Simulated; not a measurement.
# WO3 (P4/nmm): a series of runs, part 2 of 2

Earlier steps stand in the parts before.

### 5 Band structure, BLYP

File input.yaml:

```yaml
crystal:
  lattice:
    - [5.3031, 0.0, 0.0]
    - [0.0, 5.3031, 0.0]
    - [0.0, 0.0, 3.9348]
  atoms:
    - { symbol: W, position: [0.0, 0.5, 0.0664] }
    - { symbol: W, position: [0.5, 0.0, 0.9336] }
    - { symbol: O, position: [0.0, 0.5, 0.506] }
    - { symbol: O, position: [0.5, 0.0, 0.494] }
    - { symbol: O, position: [0.25, 0.25, 0.0] }
    - { symbol: O, position: [0.75, 0.25, 0.0] }
    - { symbol: O, position: [0.75, 0.75, 0.0] }
    - { symbol: O, position: [0.25, 0.75, 0.0] }
hamiltonian:
  xc: blyp
  pseudopotentials: { kind: paw }
kpoints:
  mp_grid: { grid: [4, 4, 5] }
  band_path:
    path:
      - [[0.0, 0.0, 0.0], [0.0, 0.5, 0.0], [0.5, 0.5, 0.0], [0.0, 0.0, 0.0], [0.0, 0.0, 0.5], [0.0, 0.5, 0.5], [0.5, 0.5, 0.5], [0.0, 0.0, 0.5]]
      - [[0.0, 0.5, 0.0], [0.0, 0.5, 0.5]]
      - [[0.5, 0.5, 0.0], [0.5, 0.5, 0.5]]
    npoints: 10
scf:
  occupations: { method: fermi_dirac, width: 0.05 }
  n_extra_bands: 20
output:
  forces: true
  stress: true
  eigenvalues: true
  fatbands: false
```

Run with:

```sh
$ dft run input.yaml --threads 4 --pin off --max-ram 11264MiB --backend cpu --events-out ev --progress --plain --runs-dir out
```

Wall time 4.3 s (4 threads of AMD EPYC 7R43 (Zen 3), shared host); peak memory 0.6 GiB.

The run converged. Its results:

| Property | Result |
| --- | --- |
| Free energy | -24237.6412 eV |
| Pressure | 12.4 GPa |
| Largest force | 1.371 eV/Å |
| Band gap on the k mesh | 0.68 eV, indirect (least direct gap 0.69 eV) |
| Band gap along the path | 0.68 eV, indirect (least direct gap 0.69 eV) |

Forces on the atoms (eV/Å):
```
W    0.000  0.000 -0.903
W    0.000  0.000  0.903
O    0.000  0.000  1.371
O    0.000  0.000 -1.371
O    0.000  0.000  0.000
O    0.000  0.000  0.000
O    0.000  0.000  0.000
O    0.000  0.000  0.000
```

Stress tensor (GPa, compression positive):
```
11.27  0.00  0.00
 0.00 11.27  0.00
 0.00  0.00 14.70
```

Levels at the corners of the path, in eV from the valence-band top:
```csv
point,band 30,band 31,band 32,band 33,band 34,band 35
Γ,-1.14,-1.14,-0.01,0.68,1.68,1.68
X,-1.98,-0.80,-0.80,3.21,3.21,3.53
M,-1.64,-1.46,-1.46,1.82,1.82,4.10
Γ,-1.14,-1.14,-0.01,0.68,1.68,1.68
Z,-0.37,-0.37,0.00,0.70,3.92,3.92
R,-0.87,-0.66,-0.66,3.47,3.47,4.58
A,-1.83,-0.39,-0.39,3.94,3.94,4.10
Z,-0.37,-0.37,0.00,0.70,3.92,3.92
X,-1.98,-0.80,-0.80,3.21,3.21,3.53
R,-0.87,-0.66,-0.66,3.47,3.47,4.58
M,-1.64,-1.46,-1.46,1.82,1.82,4.10
A,-1.83,-0.39,-0.39,3.94,3.94,4.10
```

Caveat: the pressure holds a Pulay correction of +0.8 GPa for the finite cutoff; spin-orbit coupling is left out, which moves the levels of the heavy elements; the cell was measured hot, at 1200 K; the PAW data sets come from PBE, with cores solved anew for the run's functional, which leaves a small shift of forces and pressure; forces of over 1 eV/Å show positions far from the minimum, so gaps and moduli don't describe the material at rest. Expect the measured gap to be larger: semilocal functionals such as BLYP lack the derivative discontinuity.

### 6 Band structure, r2SCAN

Edit input.yaml of step 5 so:

```diff
@@ -15,3 +15,3 @@
 hamiltonian:
-  xc: blyp
+  xc: r2scan
   pseudopotentials: { kind: paw }
@@ -32,2 +32,2 @@
   eigenvalues: true
-  fatbands: false
+  fatbands: true
```

Potentials or basis: built-in PAW.

Run with:

```sh
$ dft run input.yaml --threads 4 --pin off --max-ram 11264MiB --backend cpu --events-out ev --progress --plain --runs-dir out
```

The log of the run:

```text
Warning: RAYON_NUM_THREADS=4 ignored (pool sized by the plan → 4); use --threads N
scf.n_extra_bands = 20 over 32 filled bands (N_el = 64.0): the run solves 52 bands
Engine: dft, x86_64-unknown-linux-gnu
Pseudopotentials: kind: paw
Pseudopotential: W, paw, valence charge 14, recommended cutoff 500 eV (meta_gga), W.paw
Pseudopotential: O, paw, valence charge 6, recommended cutoff 500 eV (meta_gga), O.paw
Functional definition: r2SCAN
  parameter k0 = 0.174
  parameter k1 = 0.065
  parameter a1 = 4.9479
  exchange = r2scan_x(k0 = k0, k1 = k1, a1 = a1)
  correlation = r2scan_c
Crystal: 8 atoms, lattice volume = 110.658 Å³
Basis set: ecut = 500 eV, 2803 PW (Γ), exchange–correlation on 160×160×120 points (64 copies of the dense FFT grid, shifted against one another)
Bands: 52, of which v1, the nominal top of the filled ones, is band 32 counted from 1 (31 counted from 0)
Symmetry: 16 space group operations
Space group: P4/nmm (ITA 129), of the structure as read, at distance tolerance 4.8e-5 Å
k-points: 18 of 80
Non-local potential: W, projectors of the file, l = 0: 3, l = 1: 2, l = 2: 2, l = 3: 1
Non-local potential: O, projectors of the file, l = 0: 2, l = 1: 2, l = 2: 1
PAW form: soft (Blöchl's): semilocal exchange-correlation on the pseudo side does not see the compensation charge
PAW frozen core: W, regenerated for the run's functional (the file was generated under x = pbe(κ = 0.804, μ = 0.2195149727645171), c = pbe(β = 0.06672455060314922))
PAW frozen core: O, regenerated for the run's functional (the file was generated under x = pbe(κ = 0.804, μ = 0.2195149727645171), c = pbe(β = 0.06672455060314922))
PAW one-centre angular grid: W, 590 points (default); XC on 160 Gauss nodes
[... 20 lines left out ...]
E sigma→0 (E₀):  -24208.906403 eV
Entropy (-TS):   -0.000010 eV (-0.001 meV/atom)
Fermi energy:    6.273481 eV
--- Per-component energies (eV) ---
  E_band       = -764.968802
  E_kinetic    = 1949.700403
  E_local      = -5466.182379  (includes V_loc(G=0)·N_el)
  E_nonlocal   = 280.632379
  E_hartree    = 2016.798328
  E_xc         = -932.636031
  E_vxc        = -1145.504715  (∫ρ·V_xc dr)
  E_paw        = -18144.143392  (= ΣΔE_a)
  E_vpaw       = -484.843474  (= ΣTr[D̂ρ^β])
  E_aug_tail   = 0.005985  (compensation charges beyond the density's cutoff)
  E_vtau       = 67.625626  (kinetic-family band-sum trace: ∫τ·v_τ [+ j·A + Jᵃ·Aᵃ] dr)
  E_ewald      = -3911.714148
  E_core_change = -1.367543  (= ΣΔE_core)
  E_smearing   = -0.000010  (= −TS)
  E_closure    = 0.000000  (closes the sum)
  Σ components = -24208.906408   (vs F -24208.906408, Δ=0.00e0)
--- Forces (eV/Å), atoms counted from 1 ---
  atom   1  W      0.00000000     0.00000000    -0.33729571
  atom   2  W      0.00000000     0.00000000     0.33729571
  atom   3  O      0.00000000     0.00000000     0.51878830
  atom   4  O      0.00000000     0.00000000    -0.51878830
  atom   5  O      0.00000000    -0.00000000     0.00000000
  atom   6  O      0.00000000     0.00000000    -0.00000000
  atom   7  O     -0.00000000    -0.00000000     0.00000000
  atom   8  O      0.00000000     0.00000000     0.00000000
  max |Σ_I F_I| component: 1.89e-29 eV/Å
--- Stress (GPa, compression-positive) ---
        0.907842       0.000000       0.000000
        0.000000       0.907842       0.000000
        0.000000       0.000000       4.177546
  P = ⅓ Tr σ = 1.9977 GPa (19.977 kbar)
--- Band table (eV; the first three rows and the last of 18) ---
  k-point 0: bands = ["-70.8683", "-70.8676", "-34.5774", "-34.5730", "-34.4776", "-34.4776", "-34.3933", "-34.3933", "-13.7876", "-13.1023", "-12.9930", "-12.9023", "-11.7494", "-11.7494", "-1.6526", "-1.2416", "0.0526", "1.6137", "1.6137", "2.4135", "2.7283", "2.7283", "2.8363", "2.8363", "3.0338", "4.0756", "4.0756", "4.1301", "4.5065", "4.6063", "4.6063", "5.7931", "6.7425", "7.7390", "7.7390", "11.1389", "11.1674", "11.1674", "11.6055", "11.6621", "12.6536", "13.0629", "16.5709", "18.7718", "18.7718", "18.8143", "20.4763", "20.5663", "20.6581", "20.8188", "21.4831", "23.5612"]
  k-point 1: bands = ["-70.8682", "-70.8676", "-34.5959", "-34.5913", "-34.4766", "-34.4766", "-34.3925", "-34.3925", "-13.6668", "-12.9878", "-12.7685", "-12.6820", "-11.7436", "-11.7436", "-1.6519", "-1.2473", "0.0807", "0.8710", "0.8710", "1.0503", "1.5598", "2.5598", "2.5598", "2.9784", "2.9784", "3.7510", "4.4270", "4.5020", "4.5020", "4.6273", "4.6273", "5.7959", "6.7473", "8.5792", "8.5792", "11.3297", "11.3297", "11.6034", "11.6612", "12.5589", "13.5008", "14.8813", "15.9775", "18.7945", "19.1287", "19.1287", "19.2221", "21.0538", "21.1246", "21.1801", "21.8610", "23.2971"]
  k-point 2: bands = ["-70.8681", "-70.8675", "-34.6257", "-34.6206", "-34.4751", "-34.4751", "-34.3912", "-34.3912", "-13.5462", "-12.9794", "-12.1951", "-12.1360", "-11.7342", "-11.7342", "-1.6507", "-1.3212", "-0.7345", "-0.4870", "0.1270", "0.1819", "0.1819", "2.1706", "2.1706", "2.9305", "2.9305", "3.4534", "4.3022", "4.5949", "4.5949", "5.2972", "5.2972", "5.8005", "6.7542", "9.8170", "9.8170", "11.5997", "11.6589", "11.7429", "11.7429", "14.0149", "15.1186", "15.2515", "17.3300", "17.9094", "18.7806", "20.0605", "20.0605", "21.4480", "21.6703", "21.9321", "21.9321", "22.3021"]
  k-point 17: bands = ["-70.8678", "-70.8678", "-34.6231", "-34.6231", "-34.4797", "-34.4797", "-34.3869", "-34.3869", "-13.2403", "-13.2403", "-12.1620", "-12.1620", "-11.7727", "-11.7727", "-1.4912", "-1.4912", "-0.6368", "-0.6368", "0.1224", "0.1224", "2.1816", "2.1816", "2.2176", "2.2176", "3.3283", "3.3283", "3.7174", "3.7174", "3.9192", "3.9192", "5.2691", "5.2691", "9.8542", "9.8542", "10.2173", "10.2173", "11.7246", "11.7246", "13.0624", "13.0624", "16.3437", "16.3437", "17.5360", "17.5360", "18.7202", "18.7202", "19.1475", "19.1475", "21.4974", "21.4974", "22.1974", "22.1974"]
```

bands.tsv:

```text
[... 114 lines left out ...]
6.440444	-77.141230	-77.141230	-40.901655	-40.901655	-40.752911	-40.752911	-40.660190	-40.660190	-19.504388	-19.504388	-18.326297	-18.326297	-18.044375	-18.044375	-7.774962	-7.774962	-7.209624	-7.209624	-6.247472	-6.247472	-4.129248	-4.129248	-4.087684	-4.087684	-2.943620	-2.943620	-2.545474	-2.545474	-2.382748	-2.382748	-0.893792	-0.893792	3.776759	3.776759	3.943195	3.943195	5.553362	5.553362	6.839605	6.839605	10.197459	10.197459	11.509569	11.509569	12.553488	12.553488	12.861086	12.861086	15.092560	15.092560	15.617439	15.617439
```

It took 9.8 s on 4 threads of AMD EPYC 7R43 (Zen 3), shared host; peak memory 0.8 GiB.

Results:

```yaml
Free_energy: -24208.9064 eV
Pressure: 2.0 GPa
Largest_force: 0.519 eV/Å
Band_gap_on_the_k_mesh: 0.94 eV, indirect (least direct gap 0.95 eV)
Band_gap_along_the_path: 0.94 eV, indirect (least direct gap 0.95 eV)
```

Forces in eV/Å, atoms in the order of the input:
```
W    0.000  0.000 -0.337
W    0.000  0.000  0.337
O    0.000  0.000  0.519
O    0.000  0.000 -0.519
O    0.000  0.000  0.000
O    0.000  0.000  0.000
O    0.000  0.000  0.000
O    0.000  0.000  0.000
```

Stress tensor (GPa, compression positive):
```
0.91 0.00 0.00
0.00 0.91 0.00
0.00 0.00 4.18
```

Levels at the corners of the path, in eV from the valence-band top:
```tsv
point	band 28	band 29	band 30	band 31	band 32	band 33	band 34	band 35	band 36	band 37
Γ	-1.67	-1.29	-1.20	-1.20	-0.01	0.94	1.94	1.94	5.34	5.37
X	-2.07	-2.06	-2.06	-0.83	-0.83	3.51	3.51	3.83	3.83	3.88
M	-2.08	-1.72	-1.72	-1.54	-1.54	2.08	2.08	4.42	4.42	5.33
Γ	-1.67	-1.29	-1.20	-1.20	-0.01	0.94	1.94	1.94	5.34	5.37
Z	-1.21	-1.21	-0.39	-0.39	0.00	0.95	4.22	4.22	5.80	5.86
R	-1.02	-0.91	-0.91	-0.70	-0.70	3.77	3.77	4.91	4.91	5.03
A	-2.07	-1.91	-1.91	-0.42	-0.42	4.25	4.25	4.42	4.42	6.03
Z	-1.21	-1.21	-0.39	-0.39	0.00	0.95	4.22	4.22	5.80	5.86
X	-2.07	-2.06	-2.06	-0.83	-0.83	3.51	3.51	3.83	3.83	3.88
R	-1.02	-0.91	-0.91	-0.70	-0.70	3.77	3.77	4.91	4.91	5.03
M	-2.08	-1.72	-1.72	-1.54	-1.54	2.08	2.08	4.42	4.42	5.33
A	-2.07	-1.91	-1.91	-0.42	-0.42	4.25	4.25	4.42	4.42	6.03
```

Caveat: spin-orbit coupling is left out, which moves the levels of the heavy elements; the cell was measured hot, at 1200 K; the PAW data sets come from PBE, with cores solved anew for the run's functional, which leaves a small shift of forces and pressure. r2SCAN opens gaps a little over a GGA but as a rule still falls short of measured ones.

### 7 Overview

| level | cutoff (eV) | gap on the mesh (eV) | pressure (GPa) | largest force (eV/Å) |
| --- | --- | --- | --- | --- |
| PBEsol | 420 | 0.57 | 2.5 | 0.88 |
| RPBE | 420 | 0.68 | 11.1 | 1.06 |
| revPBE | 420 | 0.67 | 10.2 | 1.05 |
| BLYP | 420 | 0.68 | 12.4 | 1.37 |
| r2SCAN | 500 | 0.94 | 2.0 | 0.52 |

Alike in all rows: task band structure; potentials or basis built-in PAW; no spin polarisation; cell as given; k mesh 4 × 4 × 5; smearing fermi-dirac 0.05 eV.

On the cell as given the gap runs from 0.56 eV (PBEsol) to 0.94 eV (r2SCAN). The pressure there spans 2.0 GPa (r2SCAN) to 12.4 GPa (BLYP); a positive pressure means that this level wants a larger cell, a negative one a smaller.

Caveats: spin-orbit coupling is left out, which moves the levels of the heavy elements; the cell was measured hot, at 1200 K; the PAW data sets come from PBE, with cores solved anew for the run's functional, which leaves a small shift of forces and pressure; forces of over 1 eV/Å show positions far from the minimum, so gaps and moduli don't describe the material at rest (some runs).

Absolute energies hang on the potentials; compare differences alone.
